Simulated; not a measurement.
# ZnPtF6: normal modes, part 3 of 4

Aim: for ZnPtF6, relax the cell and get the zone-centre phonons.

DFT PBEsol, scalar-relativistic, plane waves, PAW.

### Step 4. Full relaxation

Input file input.yaml:

```yaml
crystal:
  lattice:
    - [2.5060722043, 1.4468814618, 4.5833255467]
    - [-2.5060722043, 1.4468814618, 4.5833255467]
    - [0.0, -2.8937629236, 4.5833255467]
  atoms:
    - { symbol: Zn, position: [0.5, 0.5, 0.5] }
    - { symbol: Pt, position: [0.0, 0.0, 0.0] }
    - { symbol: F, position: [0.2419278318, 0.610580976, 0.9008874165] }
    - { symbol: F, position: [0.9008874165, 0.2419278318, 0.610580976] }
    - { symbol: F, position: [0.610580976, 0.9008874165, 0.2419278318] }
    - { symbol: F, position: [0.7580721682, 0.389419024, 0.0991125835] }
    - { symbol: F, position: [0.0991125835, 0.7580721682, 0.389419024] }
    - { symbol: F, position: [0.389419024, 0.0991125835, 0.7580721682] }
basis:
  ecutwfc: 420
kpoints:
  mp_grid: { grid: [6, 6, 6] }
hamiltonian:
  xc: pbesol
scf:
  occupations: { method: gaussian, width: 0.02 }
output:
  forces: true
  stress: true
  eigenvalues: true
relax:
  adjacent_minimum: "off"
  f_tol: 0.005
  max_steps: 80
  cell: { stress_tol: 0.05 }
```

Started as:

```sh
dft run input.yaml --threads 2 --pin off --max-ram 5120MiB --backend cpu --events-out ev --progress --plain --runs-dir out
```

Standard output:

```text
Warning: RAYON_NUM_THREADS=2 ignored (pool sized by the plan → 2); use --threads N
Engine: dft, aarch64-unknown-linux-gnu
Pseudopotentials: kind: paw
Pseudopotential: Zn, paw, valence charge 12, recommended cutoff 420 eV (normal), Zn.paw
Pseudopotential: Pt, paw, valence charge 18, recommended cutoff 420 eV (normal), Pt.paw
Pseudopotential: F, paw, valence charge 7, recommended cutoff 420 eV (normal), F.paw
Functional definition: PBEsol
  exchange = pbesol_x
  correlation = pbesol_c
Crystal: 8 atoms, lattice volume = 99.715 Å³
Basis set: ecut = 420 eV, 1923 PW (Γ), exchange–correlation on 80×80×80 points (8 copies of the dense FFT grid, shifted against one another)
Bands: 44, of which v1, the nominal top of the filled ones, is band 36 counted from 1 (35 counted from 0)
Symmetry: 6 space group operations
Space group: R-3 (ITA 148), of the structure as read, at distance tolerance 4.6e-5 Å
k-points: 40 of 216
Non-local potential: Zn, projectors of the file, l = 0: 2, l = 1: 2, l = 2: 3, l = 3: 1
Non-local potential: Pt, projectors of the file, l = 0: 3, l = 1: 2, l = 2: 2, l = 3: 1
Non-local potential: F, projectors of the file, l = 0: 2, l = 1: 2, l = 2: 1
PAW form: soft (Blöchl's): semilocal exchange-correlation on the pseudo side does not see the compensation charge
PAW frozen core: Zn, regenerated for the run's functional, and the local potential with it (the file was generated under x = pbe(κ = 0.804, μ = 0.2195149727645171), c = pbe(β = 0.06672455060314922))
PAW frozen core: Pt, regenerated for the run's functional, and the local potential with it (the file was generated under x = pbe(κ = 0.804, μ = 0.2195149727645171), c = pbe(β = 0.06672455060314922))
PAW frozen core: F, regenerated for the run's functional, and the local potential with it (the file was generated under x = pbe(κ = 0.804, μ = 0.2195149727645171), c = pbe(β = 0.06672455060314922))
PAW one-centre angular grid: Zn, 590 points (default); XC on 64 Gauss nodes
PAW one-centre angular grid: Pt, 590 points (default); XC on 64 Gauss nodes
PAW one-centre angular grid: F, 110 points (default); XC on 64 Gauss nodes
Initial density: superposition of atomic densities (neutral atoms: chi_scale 0, normalization atom), corrected by the library's trained network
Initial wavefunctions: pseudopotential atomic-orbital guess
Functional: x = pbesol(κ = 0.804, μ = 0.12345679012345678), c = pbesol(β = 0.046)
SCF iter   1: F=—  HF=-20464.371456 eV  |F-HF|=—  |Δ(HF+E_count)|=         —  Δρ=1.64e-2  dr2=1.67e-1  ethr=1.77e-3  ⟨swp⟩=6.4  Hψ=7095  notcnv=0
preconditioner: auto → Resta (q_TF=auto, 2.584 Å⁻¹)  ε∞=4.7  [insulator: Δε(μ)=2.074 eV  Ē_g=15.392 eV  σ=0.020 eV  W_gap=1.00  n_scr=26 (ndim 8)  ℏωp=29.7 eV  f_vac=0.167  D(μ)=0.00/eV (n_scr^D=0)  ε∞_Penn≈4.7]
SCF iter   2: F=—  HF=-20464.327960 eV  |F-HF|=—  |Δ(HF+E_count)|=   4.35e-2  Δρ=3.62e-3  dr2=9.67e-3  ethr=2.31e-4  ⟨swp⟩=2.2  Hψ=3182  notcnv=0  defer=131
SCF iter   3: F=—  HF=-20464.326412 eV  |F-HF|=—  |Δ(HF+E_count)|=   1.55e-3  Δρ=1.33e-3  dr2=1.05e-3  ethr=1.34e-5  ⟨swp⟩=2.3  Hψ=2853  notcnv=0  defer=131
SCF iter   4: F=—  HF=-20464.326451 eV  |F-HF|=—  |Δ(HF+E_count)|=   3.88e-5  Δρ=4.30e-4  dr2=1.11e-4  ethr=1.46e-6  ⟨swp⟩=2.3  Hψ=3034  notcnv=0  defer=131
SCF iter   5: F=—  HF=-20464.326492 eV  |F-HF|=—  |Δ(HF+E_count)|=   4.04e-5  Δρ=1.12e-4  dr2=7.80e-6  ethr=1.54e-7  ⟨swp⟩=2.1  Hψ=2500  notcnv=0  defer=131
SCF iter   6: F=—  HF=-20464.326489 eV  |F-HF|=—  |Δ(HF+E_count)|=   2.58e-6  Δρ=4.92e-5  dr2=1.61e-6  ethr=1.08e-8  ⟨swp⟩=2.0  Hψ=2635  notcnv=0  defer=131
SCF iter   7: F=—  HF=-20464.326491 eV  |F-HF|=—  |Δ(HF+E_count)|=   1.97e-6  Δρ=1.12e-5  dr2=1.23e-7  ethr=2.23e-9  ⟨swp⟩=2.0  Hψ=2569  notcnv=0  defer=131
SCF iter   8: F=-20464.326491 eV  HF=-20464.326491 eV  |F-HF|=1.37e-8  |Δ(HF+E_count)|=   1.78e-7  Δρ=2.14e-6  dr2=6.83e-9  ethr=1.39e-10  ⟨swp⟩=8.8  Hψ=7021  notcnv=0
SCF 1 converged in 8 iterations: F = -20464.326491 eV  dr2 = 6.83e-9
relax step   1: F+E_penalty+E_count = -20464.32649116 eV  Δ(F+E_penalty+E_count) = +0.000e0 eV  max|allowed force component| = 4.995e-3 eV/Å  Δτ_max = 0.0000 Å  P = -0.085 GPa  Ω = 99.715 Å³  (8 SCF iters, dr2 threshold 1.00e-7 eV, accepted)
Crystal: 8 atoms, lattice volume = 99.703 Å³
Initial density: handed on by an earlier stage of this run
Initial wavefunctions: those handed on with the density
iter 1 solved again at ethr=2.36e-8 eV; its pass at ethr=3.10e-3 eV (dr2=1.70e-5 eV) is discarded
SCF iter   1: F=—  HF=-20464.326632 eV  |F-HF|=—  |Δ(HF+E_count)|=         —  Δρ=3.02e-4  dr2=1.44e-5  ethr=2.36e-8  ⟨swp⟩=3.0  Hψ=7637  notcnv=0
preconditioner: auto → Resta (q_TF=auto, 2.584 Å⁻¹)  ε∞=4.7  [insulator: Δε(μ)=2.108 eV  Ē_g=15.468 eV  σ=0.020 eV  W_gap=1.00  n_scr=26 (ndim 8)  ℏωp=29.8 eV  f_vac=0.164  D(μ)=0.00/eV (n_scr^D=0)  ε∞_Penn≈4.7]
SCF iter   2: F=—  HF=-20464.326632 eV  |F-HF|=—  |Δ(HF+E_count)|=   4.25e-7  Δρ=1.43e-4  dr2=3.00e-6  ethr=2.00e-8  ⟨swp⟩=2.0  Hψ=3037  notcnv=0
SCF iter   3: F=—  HF=-20464.326633 eV  |F-HF|=—  |Δ(HF+E_count)|=   3.75e-7  Δρ=3.11e-5  dr2=4.95e-7  ethr=4.16e-9  ⟨swp⟩=2.3  Hψ=2802  notcnv=0
SCF iter   4: F=-20464.326633 eV  HF=-20464.326633 eV  |F-HF|=1.76e-8  |Δ(HF+E_count)|=   7.68e-8  Δρ=9.71e-6  dr2=2.87e-8  ethr=8.93e-11  ⟨swp⟩=3.0  Hψ=7024  notcnv=0
SCF 2 converged in 4 iterations: F = -20464.326633 eV  dr2 = 2.87e-8
relax step   2: F+E_penalty+E_count = -20464.32663278 eV  Δ(F+E_penalty+E_count) = -1.416e-4 eV  max|allowed force component| = 3.417e-3 eV/Å  Δτ_max = 0.0009 Å  P = -0.032 GPa  Ω = 99.703 Å³  energy of the carried Pulay correction = +6.516e-5 eV  (4 SCF iters, dr2 threshold 6.43e-8 eV, accepted)
Crystal: 8 atoms, lattice volume = 99.742 Å³
iter 1 solved again at ethr=7.19e-8 eV; its pass at ethr=3.10e-3 eV (dr2=5.18e-5 eV) is discarded
SCF iter   1: F=—  HF=-20464.326463 eV  |F-HF|=—  |Δ(HF+E_count)|=         —  Δρ=5.48e-4  dr2=5.10e-5  ethr=7.19e-8  ⟨swp⟩=3.0  Hψ=7785  notcnv=0
preconditioner: auto → Resta (q_TF=auto, 2.584 Å⁻¹)  ε∞=4.7  [insulator: Δε(μ)=2.107 eV  Ē_g=15.470 eV  σ=0.020 eV  W_gap=1.00  n_scr=26 (ndim 8)  ℏωp=29.7 eV  f_vac=0.165  D(μ)=0.00/eV (n_scr^D=0)  ε∞_Penn≈4.7]
SCF iter   2: F=—  HF=-20464.326463 eV  |F-HF|=—  |Δ(HF+E_count)|=   5.98e-7  Δρ=2.61e-4  dr2=1.05e-5  ethr=7.09e-8  ⟨swp⟩=2.2  Hψ=3047  notcnv=0
SCF iter   3: F=—  HF=-20464.326462 eV  |F-HF|=—  |Δ(HF+E_count)|=   5.87e-7  Δρ=6.93e-5  dr2=2.23e-6  ethr=1.45e-8  ⟨swp⟩=2.1  Hψ=2706  notcnv=0
SCF iter   4: F=—  HF=-20464.326462 eV  |F-HF|=—  |Δ(HF+E_count)|=   3.18e-7  Δρ=1.59e-5  dr2=8.12e-8  ethr=3.10e-9  ⟨swp⟩=2.0  Hψ=2594  notcnv=0
SCF iter   5: F=—  HF=-20464.326462 eV  |F-HF|=—  |Δ(HF+E_count)|=   4.92e-8  Δρ=4.41e-6  dr2=1.48e-8  ethr=1.87e-11  ⟨swp⟩=4.0  Hψ=6166  notcnv=0
SCF iter   6: F=-20464.326462 eV  HF=-20464.326462 eV  |F-HF|=6.08e-10  |Δ(HF+E_count)|=   6.41e-9  Δρ=1.98e-6  dr2=2.99e-9  ethr=1.87e-11  ⟨swp⟩=4.0  Hψ=5713  notcnv=0
SCF 3 converged in 6 iterations: F = -20464.326462 eV  dr2 = 2.99e-9
relax step   3: F+E_penalty+E_count = -20464.32646175 eV  Δ(F+E_penalty+E_count) = +1.710e-4 eV  max|allowed force component| = 6.124e-4 eV/Å  Δτ_max = 0.0017 Å  P = -0.005 GPa  Ω = 99.742 Å³  energy of the carried Pulay correction = -1.464e-4 eV  (6 SCF iters, dr2 threshold 1.35e-8 eV, accepted)
Initial wavefunctions: pseudopotential atomic-orbital guess (no wavefunctions were taken with the density)
iter 1 solved again at ethr=1.77e-7 eV; its pass at ethr=3.10e-3 eV (dr2=1.27e-4 eV) is discarded
SCF iter   1: F=—  HF=-20464.326597 eV  |F-HF|=—  |Δ(HF+E_count)|=         —  Δρ=5.70e-5  dr2=1.21e-7  ethr=1.77e-7  ⟨swp⟩=3.0  Hψ=11988  notcnv=0
preconditioner: auto → Resta (q_TF=auto, 2.584 Å⁻¹)  ε∞=4.7  [insulator: Δε(μ)=2.106 eV  Ē_g=15.470 eV  σ=0.020 eV  W_gap=1.00  n_scr=26 (ndim 8)  ℏωp=29.7 eV  f_vac=0.165  D(μ)=0.00/eV (n_scr^D=0)  ε∞_Penn≈4.7]
SCF iter   2: F=—  HF=-20464.326639 eV  |F-HF|=—  |Δ(HF+E_count)|=   4.19e-5  Δρ=2.88e-5  dr2=3.14e-8  ethr=1.68e-10  ⟨swp⟩=2.1  Hψ=3176  notcnv=0
SCF iter   3: F=—  HF=-20464.326651 eV  |F-HF|=—  |Δ(HF+E_count)|=   1.21e-5  Δρ=2.17e-6  dr2=2.59e-9  ethr=4.35e-11  ⟨swp⟩=2.0  Hψ=3038  notcnv=0
SCF iter   4: F=—  HF=-20464.326651 eV  |F-HF|=—  |Δ(HF+E_count)|=   5.55e-9  Δρ=4.67e-7  dr2=2.01e-10  ethr=3.60e-12  ⟨swp⟩=2.0  Hψ=2699  notcnv=0
SCF iter   5: F=-20464.326651 eV  HF=-20464.326651 eV  |F-HF|=5.82e-11  |Δ(HF+E_count)|=  2.95e-10  Δρ=1.83e-7  dr2=5.05e-11  ethr=1.00e-12  ⟨swp⟩=4.0  Hψ=5865  notcnv=0
SCF 4 converged in 5 iterations: F = -20464.326651 eV  dr2 = 5.05e-11
relax step   4: F+E_penalty+E_count = -20464.32665073 eV  Δ(F+E_penalty+E_count) = -1.890e-4 eV  max|allowed force component| = 6.292e-4 eV/Å  Δτ_max = 0.0000 Å  P = -0.002 GPa  Ω = 99.742 Å³  stress off target by 2.59e-2 GPa  SCF on the basis re-selected at this cell (its energy is not comparable with the rows above)  (5 SCF iters)
basis re-selected at this cell: Δ(F+E_penalty+E_count) = -1.890e-4 eV, ΔP = +0.003 GPa vs the last step (what re-selecting the basis moved, of the pressure what is left beyond the Pulay correction that the steps carried, after the strain that the cell walked since its last selection, with what the two solves' SCF thresholds leave and, on support functions, any second-order correction that the steps lacked; it is no measure of the basis error at this ecutwfc). This SCF's stress stands 2.59e-2 GPa from its target on what of the cell is left free (relax.cell.stress_tol is 5.00e-2 GPa) and its largest allowed force component is 6.29e-4 eV/Å (relax.f_tol is 5.00e-3 eV/Å): within both
SCF converged after 5 iterations
Free energy (F): -20464.326651 eV
Harris-Foulkes:  -20464.326651 eV  (|F-HF|=5.82e-11)
Internal energy: -20464.326651 eV  (E = F + TS)
E sigma→0 (E₀):  -20464.326651 eV
Fermi energy:    5.589070 eV
--- Per-component energies (eV) ---
  E_band       = -651.498292
  E_kinetic    = 1992.646442
  E_local      = -8079.237083  (includes V_loc(G=0)·N_el)
  E_nonlocal   = 1271.598151
  E_hartree    = 3104.215505
  E_xc         = -858.955518
  E_vxc        = -951.931933  (∫ρ·V_xc dr)
  E_paw        = -12275.647947  (= ΣΔE_a)
  E_vpaw       = -1093.016822  (= ΣTr[D̂ρ^β])
  E_aug_tail   = 0.011683  (compensation charges beyond the density's cutoff)
  E_ewald      = -5620.296875
  E_core_change = 1.338992  (= ΣΔE_core)
  E_smearing   = -0.000000  (= −TS)
  E_closure    = -0.000000  (closes the sum)
  Σ components = -20464.326651   (vs F -20464.326651, Δ=0.00e0)
--- Forces (eV/Å), atoms counted from 1 ---
  atom   1  Zn     0.00000000     0.00000000     0.00000000
  atom   2  Pt     0.00000000     0.00000000    -0.00000000
  atom   3  F     -0.00020365     0.00060894     0.00006198
  atom   4  F     -0.00042553    -0.00048084     0.00006198
  atom   5  F      0.00062918    -0.00012810     0.00006198
  atom   6  F      0.00020365    -0.00060894    -0.00006198
  atom   7  F      0.00042553     0.00048084    -0.00006198
  atom   8  F     -0.00062918     0.00012810    -0.00006198
  max |Σ_I F_I| component: 1.87e-18 eV/Å
--- Stress (GPa, compression-positive) ---
        0.009738       0.000000      -0.000000
       -0.000000       0.009738       0.000000
       -0.000000       0.000000      -0.025920
  P = ⅓ Tr σ = -0.0021 GPa (-0.021 kbar)
--- Band table (eV; the first three rows and the last of 40) ---
  k-point 0: bands = ["-94.6149", "-48.7646", "-48.7428", "-48.7428", "-18.2865", "-17.6220", "-17.6220", "-17.4123", "-17.3499", "-17.3499", "-2.6046", "-2.6046", "-2.5556", "-1.2287", "-1.2287", "-1.1771", "-0.6083", "-0.6083", "-0.1625", "0.4519", "0.5571", "0.5571", "0.9299", "0.9299", "1.0298", "1.4370", "1.8098", "1.8098", "2.1338", "2.1641", "2.1641", "2.4383", "2.4383", "4.1151", "4.3742", "4.3742", "7.4096", "7.4096", "8.7716", "14.7481", "15.1102", "16.6262", "16.6262", "17.6862"]
  k-point 1: bands = ["-94.6149", "-48.7646", "-48.7428", "-48.7428", "-18.2309", "-17.6362", "-17.6253", "-17.4192", "-17.3864", "-17.3526", "-2.5595", "-2.5440", "-2.4589", "-1.2208", "-1.1924", "-1.1147", "-0.7766", "-0.6993", "-0.4641", "0.3878", "0.4330", "0.5125", "1.0097", "1.0601", "1.3905", "1.5363", "1.7321", "1.8512", "1.9621", "2.0819", "2.1582", "2.4772", "2.5463", "4.1411", "4.2924", "4.3596", "7.3028", "7.3408", "9.2000", "14.2037", "15.4453", "16.2804", "16.6299", "17.4559"]
  k-point 2: bands = ["-94.6149", "-48.7646", "-48.7429", "-48.7428", "-18.0869", "-17.6631", "-17.6312", "-17.5485", "-17.3838", "-17.3533", "-2.4731", "-2.4014", "-2.1908", "-1.2977", "-1.1681", "-1.0082", "-0.9560", "-0.8012", "-0.7053", "0.1125", "0.1186", "0.1584", "1.1926", "1.2806", "1.6091", "1.7109", "1.7726", "1.8777", "1.9323", "2.1034", "2.1992", "2.5823", "2.6850", "4.0657", "4.1414", "4.3534", "7.0666", "7.2152", "10.2454", "13.1455", "15.7301", "15.9963", "16.2560", "17.2808"]
  k-point 39: bands = ["-94.6149", "-48.7646", "-48.7428", "-48.7428", "-17.9994", "-17.7343", "-17.6240", "-17.6240", "-17.3482", "-17.3482", "-2.4523", "-2.4523", "-1.6570", "-1.2500", "-1.2500", "-1.2327", "-0.6496", "-0.6191", "-0.6191", "-0.1926", "-0.1847", "-0.1847", "1.2894", "1.3566", "1.3566", "1.4700", "1.6544", "2.0672", "2.0672", "2.1103", "2.1103", "2.7349", "2.7349", "4.2132", "4.2433", "4.2433", "7.0323", "7.0323", "10.9557", "11.7587", "15.9939", "16.9868", "17.0161", "17.0161"]
--- Relaxed structure (3 steps of the walk, 3 accepted, 1 SCFs on fresh bases) ---
  F+E_penalty+E_count = -20464.32665073 eV   max|allowed force component| = 6.292e-4 eV/Å   (the final SCF, on the basis selected at the relaxed cell)
  cell:  # Å, volume = 99.7423 Å³
    - [2.5089882286060656, 1.4485650291793142, 4.573951003524881]
    - [-2.5089882286060656, 1.4485650291793142, 4.573951003524881]
    - [-1.7470553641194223e-18, -2.897130058358629, 4.573951003524881]
  atoms:
    - { symbol: Zn, position: [0.5, 0.5, 0.5] }
    - { symbol: Pt, position: [-5.376715965518079e-21, 5.4390355779796954e-21, -8.933079730620782e-21] }
    - { symbol: F, position: [0.24176699481991515, 0.6109812341891612, 0.9003884480651998] }
    - { symbol: F, position: [0.9003884480651998, 0.2417669948199152, 0.6109812341891611] }
    - { symbol: F, position: [0.6109812341891612, 0.9003884480651998, 0.24176699481991515] }
    - { symbol: F, position: [0.7582330051800849, 0.38901876581083894, 0.0996115519348002] }
    - { symbol: F, position: [0.09961155193480031, 0.7582330051800849, 0.389018765810839] }
    - { symbol: F, position: [0.389018765810839, 0.09961155193480026, 0.758233005180085] }
```

It took 23 s on 2 threads of Arm Neoverse V1, shared host; peak memory 0.49 GiB.

Step by step:

| step | E - E(step 1) (eV/cell) | largest force component (eV/Å) | pressure (GPa) | volume (Å³) |
| --- | --- | --- | --- | --- |
| 1 | 0.0000 | 0.0050 | -0.08 | 99.71 |
| 2 | -0.0001 | 0.0034 | -0.03 | 99.70 |
| 3 | 0.0000 | 0.0006 | -0.01 | 99.74 |
| 4 | -0.0002 | 0.0006 | 0.00 | 99.74 |

Step 1 is the start. Step 4 repeats the geometry before it on a plane-wave basis chosen anew for that cell, so its energy need not be comparable with the rows above.

Lengths and angles in the start's conventional setting:

|  | before | after | change |
| --- | --- | --- | --- |
| a (Å) | 5.012 | 5.018 | +0.1 % |
| b (Å) | 5.012 | 5.018 | +0.1 % |
| c (Å) | 13.750 | 13.722 | -0.2 % |
| volume (Å³/atom) | 12.46 | 12.47 | 0.0 % |
| shortest distance (Å) | 1.946 | 1.946 | 0.0 % |
| space group (0.01 Å) | R-3 | R-3 | same |

Forces and stress were held to the start's 6 operations: a distortion of lower symmetry was not tested.

(Continued in part 4 of 4.)
